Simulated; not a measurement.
Crystal: Sb.

```
Sb
1.0
    -4.03001    4.03001    2.02549
     4.03001   -4.03001    2.02549
     4.03001    4.03001   -2.02549
Sb
4
Direct
  0.65126 0.15126 0.80253
  0.15126 0.34874 0.50000
  0.34874 0.84874 0.19747
  0.84874 0.65126 0.50000
```

This isn't the form of Sb at room conditions, which is rhombohedral.

Base run:

- Program: an electronic-structure code
- Functional: PBEsol
- Potentials or basis: all-electron LAPW, scalar-relativistic
- Cutoff: 190 eV (chosen from the basis error)
- Basis error allowed: 0.002 eV/atom
- k mesh: 7 × 7 × 7
- Occupations: fermi-dirac, width 0.05 eV
- Spin: no spin polarisation

Its results: pressure -0.7 GPa; largest force 0.044 eV/Å.

Task: The run is repeated on the same cell with these changes: functional from PBEsol to r2SCAN. What comes out?

Result: Pressure 0.7 GPa; largest force 0.071 eV/Å.

Wall time of the runs with 4 atoms in the input: PBEsol band structure, 40 s; r2SCAN band structure, 43 s. They ran on 2 threads of Arm Neoverse V1. This isn't a like-for-like benchmark. The hosts were shared, and the program was a development build.
